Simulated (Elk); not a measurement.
# Zn in Elk: band structure with PBEsol

Aim: the band structure of Zn with PBEsol.

Program: Elk 11.2.3 (patched build). These are calculated values, not measurements. Logs are shortened: lines on timing, memory, paths and dates and some standing lists are left out, and cuts for length are marked.

### 1 The cell of the first run

The cell holds a slab with vacuum, 5 atoms: a = 2.617 Å, b = 2.619 Å, c = 24.717 Å, α = 90.00°, β = 90.00°, γ = 119.98°.

### 2 Band structure, PBEsol (the (0 0 1) slab of Zn, cut from the database cell, not relaxed)

elk.in reads:

```
tasks
  0
  21

xctype
  22

rgkmax
  8.0

gmaxvr
  14.0

lmaxapw
  9

lmaxo
  8

nrmtscf
  1.5

nempty
  8

epspot
  1e-06

epsengy
  1e-05

maxscl
  120

stype
  3

swidth
  0.001837466

tforce
  .true.

plot1d
  12 80
  0.0 0.0 0.0
  -0.6664016258 0.3332008129 0.0
  -0.5 0.0 0.0
  -0.5 0.0 0.5
  -0.6664016258 0.3332008129 0.5
  0.0 0.0 0.5
  0.0 0.0 0.0
  0.0 -0.5 0.0
  -0.3335983742 -0.3332008129 0.0
  -0.3335983742 -0.3332008129 0.5
  0.0 -0.5 0.5
  0.0 -0.5 0.0

sppath
  './'

avec
  4.94536417306 0.00000000000 0.00000000000
  -2.47268208653 4.28622043215 0.00000000000
  0.00000000000 0.00000000000 46.70792710286

atoms
  1
  'Zn.in'
  5
  0.3393536486 0.6787072973 0.3034376992   0.000 0.000 0.000
  0.0115275509 0.0230551018 0.4011997588   0.000 0.000 0.000
  0.3508811995 0.7017623991 0.5000000000   0.000 0.000 0.000
  0.6902348482 0.3804696963 0.5988002412   0.000 0.000 0.000
  0.3624087504 0.7248175009 0.6965623008   0.000 0.000 0.000

ngridk
  8 8 1
```

Zn.in reads:

```
 'Zn'                                       : spsymb
 'zinc'                                     : spname
  -30.0000                                  : spzn
   119233.3130                              : spmass
  0.365148E-06    2.3600    37.9880    500    : rminsp, rmt, rmaxsp, nrmt
  10                                        : nstsp
   1   0   1   2.00000  T                   : nsp, lsp, ksp, occsp, spcore
   2   0   1   2.00000  T
   2   1   1   2.00000  T
   2   1   2   4.00000  T
   3   0   1   2.00000  T
   3   1   1   2.00000  F
   3   1   2   4.00000  F
   3   2   2   4.00000  F
   3   2   3   6.00000  F
   4   0   1   2.00000  F
   1                                        : apword
    0.1500   0  F                           : apwe0, apwdm, apwve
   0                                        : nlx
   5                                        : nlorb
   0   2                                    : lorbl, lorbord
    0.1500   0  F                           : lorbe0, lorbdm, lorbve
    0.1500   1  F
   1   2                                    : lorbl, lorbord
    0.1500   0  F                           : lorbe0, lorbdm, lorbve
    0.1500   1  F
   2   2                                    : lorbl, lorbord
    0.1500   0  F                           : lorbe0, lorbdm, lorbve
    0.1500   1  F
   1   2                                    : lorbl, lorbord
    0.1500   0  F                           : lorbe0, lorbdm, lorbve
   -3.0221   0  T
   2   2                                    : lorbl, lorbord
    0.1500   0  F                           : lorbe0, lorbdm, lorbve
   -0.3778   0  T
```

Potentials or basis: APW+lo.

The run is started by

```sh
$ OMP_NUM_THREADS=8 elk
```

INFO.OUT:

```text
┌─────────────────────────┐
│ Elk code version 11.2.3 │
└─────────────────────────┘

All units are atomic (Hartree, Bohr, etc.)

┌─────────────────────────────────────────────────┐
│ Ground-state run starting from atomic densities │
└─────────────────────────────────────────────────┘

Lattice vectors :
   4.945364173       0.000000000       0.000000000
  -2.472682087       4.286220432       0.000000000
   0.000000000       0.000000000       46.70792710

Reciprocal lattice vectors :
   1.270520246      0.7329517236      -0.000000000
   0.000000000       1.465903447       0.000000000
   0.000000000      -0.000000000      0.1345207483

Unit cell volume      :    990.0642391
Brillouin zone volume :   0.2505395141

Muffin-tin inner radius fraction :   0.1000000000E-01

Nuclei treated as point charges

Species : 1 (Zn)
 parameters loaded from : Zn.in
 name : zinc
 nuclear charge    :   -30.00000000
 electronic charge :    30.00000000
 atomic mass :    119233.3130
 muffin-tin radius :    2.360000000
 number of radial points in muffin-tin :    749
 inner part over the whole radius :   0.9813826885E-02
 number on inner part of muffin-tin    :    534
 approximate nuclear radius :   0.7484757725E-04
 number of mesh points to nuclear radius :    267
 atomic positions (lattice), magnetic fields (Cartesian) :
  1 :   0.48847245  0.47694490  0.30343770    0.00000000  0.00000000  0.00000000
  2 :   0.16064635 -0.17870730  0.40119976    0.00000000  0.00000000  0.00000000
  3 :   0.50000000  0.50000000  0.50000000    0.00000000  0.00000000  0.00000000
  4 :  -0.16064635  0.17870730 -0.40119976    0.00000000  0.00000000  0.00000000
  5 :  -0.48847245 -0.47694490 -0.30343770    0.00000000  0.00000000  0.00000000

Total number of atoms per unit cell :    5
Total muffin-tin volume :    275.2926539
 ratio of muffin-tin to unit cell volume :   0.2780553453

Spin treatment :
 spin-unpolarised

Number of Bravais lattice symmetries :    8
Number of crystal symmetries         :    4
Crystal has inversion symmetry
Real symmetric eigensolver will be used

k-point grid :      8     8     1
k-point offset :    0.000000000       0.000000000       0.000000000
k-point set is reduced with full crystal symmetry group
Total number of k-points :       21

[... 128 lines left out ...]
 muffin-tins (core leakage)
  species : 1 (Zn)
   atom 1                    :    28.79716154     (  0.1088828529E-03)
   atom 2                    :    28.86941756     (  0.1098811975E-03)
   atom 3                    :    28.84956379     (  0.1098138395E-03)
   atom 4                    :    28.86941756     (  0.1098811975E-03)
   atom 5                    :    28.79716154     (  0.1088828529E-03)
 total in muffin-tins        :    144.1827220
 total calculated charge     :    149.9988152
 total charge                :    150.0000000
 error                       :   0.1184813032E-02

RMS change in Kohn-Sham potential (target) :   0.1414550044     (  0.1000000000E-05)
Absolute change in total energy (target)   :   0.3197554463E-01 (  0.1000000000E-04)

[... 16 loops left out; their totals and residuals stand in TOTENERGY.OUT and RMSDVS.OUT ...]

┌──────────────────┐
│ Loop number : 19 │
└──────────────────┘

Energies :
 Fermi                       :     0.42256165202011E-01
 sum of occupied eigenvalues :     -5166.6619106068
 electron kinetic            :      9136.7824185114
 core electron kinetic       :      8069.5212279621
 Coulomb                     :     -17759.180697728
 Coulomb potential           :     -13843.028658287
 nuclear-nuclear             :      5552.7959772393
 electron-nuclear            :     -32802.075267765
 Madelung                    :     -10837.666368584
 xc potential                :     -460.41567083085
 exchange                    :     -342.87372539429
 correlation                 :     -8.2783418762723
 electron entropic           :    -0.77043818264132E-03
 total energy                :     -8973.5511169249
[... 10 lines left out ...]
 core                        :    60.00000000
 valence                     :    90.00000000
 interstitial                :    5.578208524
 muffin-tins (core leakage)
  species : 1 (Zn)
   atom 1                    :    28.85519981     (  0.1032795732E-03)
   atom 2                    :    28.90859074     (  0.1036743750E-03)
   atom 3                    :    28.89421036     (  0.1035019679E-03)
   atom 4                    :    28.90859074     (  0.1036743750E-03)
   atom 5                    :    28.85519981     (  0.1032795732E-03)
 total in muffin-tins        :    144.4217915
 total calculated charge     :    149.9988899
 total charge                :    150.0000000
 error                       :   0.1110087084E-02

RMS change in Kohn-Sham potential (target) :   0.1721893569E-06 (  0.1000000000E-05)
Absolute change in total energy (target)   :   0.2584942195E-05 (  0.1000000000E-04)

Convergence targets achieved

┌──────────────────┐
│ Loop number : 20 │
└──────────────────┘

Energies :
 Fermi                       :     0.42256178885656E-01
 sum of occupied eigenvalues :     -5166.6619104453
 electron kinetic            :      9136.7824262695
 core electron kinetic       :      8069.5212296176
 Coulomb                     :     -17759.180700858
 Coulomb potential           :     -13843.028663041
 nuclear-nuclear             :      5552.7959772393
 electron-nuclear            :     -32802.075269327
 Madelung                    :     -10837.666369337
 xc potential                :     -460.41567367333
 exchange                    :     -342.87372559036
 correlation                 :     -8.2783418762560
 electron entropic           :    -0.77043825250833E-03
 total energy                :     -8973.5511124931
[... 10 lines left out ...]
 core                        :    60.00000000
 valence                     :    90.00000000
 interstitial                :    5.578208544
 muffin-tins (core leakage)
  species : 1 (Zn)
   atom 1                    :    28.85519982     (  0.1032795714E-03)
   atom 2                    :    28.90859069     (  0.1036743740E-03)
   atom 3                    :    28.89421044     (  0.1035019662E-03)
   atom 4                    :    28.90859069     (  0.1036743740E-03)
   atom 5                    :    28.85519982     (  0.1032795714E-03)
 total in muffin-tins        :    144.4217915
 total calculated charge     :    149.9988899
 total charge                :    150.0000000
 error                       :   0.1110087063E-02

┌──────────────────────────────┐
│ Self-consistent loop stopped │
└──────────────────────────────┘

Warning : core states of species 1 leak from the muffin-tin :   0.1036743740E-03

Warning : the occupied levels lie far from the species files' linearisation energy :   0.3548150690

Wrote STATE.OUT

Warning : forces can be off the total's slope at a low rgkmax or by a GGA

Forces :
 species :    1 (Zn)
  atom :    1
   Hellmann-Feynman          :     0.00000000   -0.00023469    0.04592756
   IBS                       :    -0.00000000    0.00047331   -0.04511926
   total force               :    -0.00000000    0.00023862    0.00080830
   total magnitude           :     0.00084279
  atom :    2
   Hellmann-Feynman          :     0.00000000   -0.00057583    0.00537771
   IBS                       :    -0.00000000    0.00054524   -0.00061062
   total force               :     0.00000000   -0.00003058    0.00476709
   total magnitude           :     0.00476719
  atom :    3
   Hellmann-Feynman          :     0.00000000    0.00000000    0.00000000
   IBS                       :     0.00000000    0.00000000    0.00000000
   total force               :     0.00000000    0.00000000    0.00000000
   total magnitude           :     0.00000000
  atom :    4
   Hellmann-Feynman          :    -0.00000000    0.00057583   -0.00537771
   IBS                       :     0.00000000   -0.00054524    0.00061062
   total force               :    -0.00000000    0.00003058   -0.00476709
   total magnitude           :     0.00476719
  atom :    5
   Hellmann-Feynman          :    -0.00000000    0.00023469   -0.04592756
   IBS                       :     0.00000000   -0.00047331    0.04511926
   total force               :     0.00000000   -0.00023862   -0.00080830
   total magnitude           :     0.00084279
```

stdout:

```text
┌─────────────────────────────────┐
│ Elk code version 11.2.3 started │
└─────────────────────────────────┘

Info(readinput): the functional depends on the density's gradient
 twice the muffin-tin radial points are taken where nrmtscf is not given

┌──────────────────┐
│ Current task : 0 │
└──────────────────┘

Info(findsymcrys): atomic basis shift (lattice) :
  0.1491188005      0.7982376009       0.000000000
See GEOMETRY.OUT for new atomic positions

┌───────────────────┐
│ Current task : 21 │
└───────────────────┘

Info(bandstr):
 Band structure plot written to BAND_Sss_Aaaaa.OUT
 for all species and atoms

 Columns in the file are :
  distance, eigenvalue, total atomic character, l character (l = 0...3)

 Fermi energy is at zero in plot

 Vertex location lines written to BANDLINES.OUT

┌──────────────────┐
│ Elk code stopped │
└──────────────────┘
```

BANDLINES.OUT:

```text
0.000000000      -4.917537672
   0.000000000       2.914678227

  0.8466767577      -4.917537672
  0.8466767577       2.914678227

   1.269762506      -4.917537672
   1.269762506       2.914678227

   1.337022881      -4.917537672
   1.337022881       2.914678227

   1.760108629      -4.917537672
   1.760108629       2.914678227

   2.606785387      -4.917537672
   2.606785387       2.914678227

   2.674045761      -4.917537672
   2.674045761       2.914678227

   3.406997485      -4.917537672
   3.406997485       2.914678227

   3.830840973      -4.917537672
   3.830840973       2.914678227

   3.898101347      -4.917537672
   3.898101347       2.914678227

   4.321944836      -4.917537672
   4.321944836       2.914678227

   4.389205210      -4.917537672
   4.389205210       2.914678227
```

Wall time 44 s (8 threads of Arm Neoverse V2, shared host); peak memory 0.58 GiB.

Results:

| Quantity | Value |
| --- | --- |
| Free energy | -244182.7653 eV |
| Largest force | 0.245 eV/Å |
| Band gap along the path | none (metal or under the smearing width) |
| Density of states at the Fermi level | 2.85 states/eV per cell |

Forces in eV/Å, atoms in the order of the input:
```
Zn   0.000  0.012  0.042
Zn   0.000 -0.002  0.245
Zn   0.000  0.000  0.000
Zn   0.000  0.002 -0.245
Zn   0.000 -0.012 -0.042
```

Levels at the corners of the path, in eV from the Fermi level:
```tsv
point	band 41	band 42	band 43	band 44	band 45	band 46	band 47	band 48	band 49	band 50
Γ	-6.90	-6.89	-6.89	-6.26	-4.36	-2.70	0.01	2.47	3.67	4.56
X	0.40	0.48	0.49	0.80	1.15	1.15	1.79	1.83	2.72	3.54
S	-2.59	-2.31	-1.70	-1.57	-1.46	0.48	1.11	1.32	2.69	2.99
R	-2.59	-2.31	-1.70	-1.57	-1.46	0.48	1.11	1.32	2.69	2.99
A	0.40	0.48	0.49	0.80	1.15	1.15	1.79	1.83	2.72	3.54
Z	-6.90	-6.89	-6.89	-6.26	-4.36	-2.70	0.01	2.47	3.89	3.99
Γ	-6.90	-6.89	-6.89	-6.26	-4.36	-2.70	0.01	2.47	3.67	4.56
Y	-2.62	-2.30	-1.65	-1.61	-1.49	0.38	1.14	1.36	2.62	3.01
X1	0.40	0.48	0.49	0.80	1.15	1.15	1.79	1.83	2.72	3.54
A1	0.40	0.48	0.49	0.80	1.15	1.15	1.79	1.83	2.72	3.54
T	-2.62	-2.30	-1.65	-1.61	-1.49	0.38	1.14	1.36	2.62	3.01
Y	-2.62	-2.30	-1.65	-1.61	-1.49	0.38	1.14	1.36	2.62	3.01
```

Caveat: with lmaxo under 10 this program's forces and energies of distorted or low-symmetry cells aren't converged; forces at this basis size can be off by some per cent; total energies stand somewhat high, since the linearisation energies lie far from the occupied levels; some core charge leaks from the spheres.
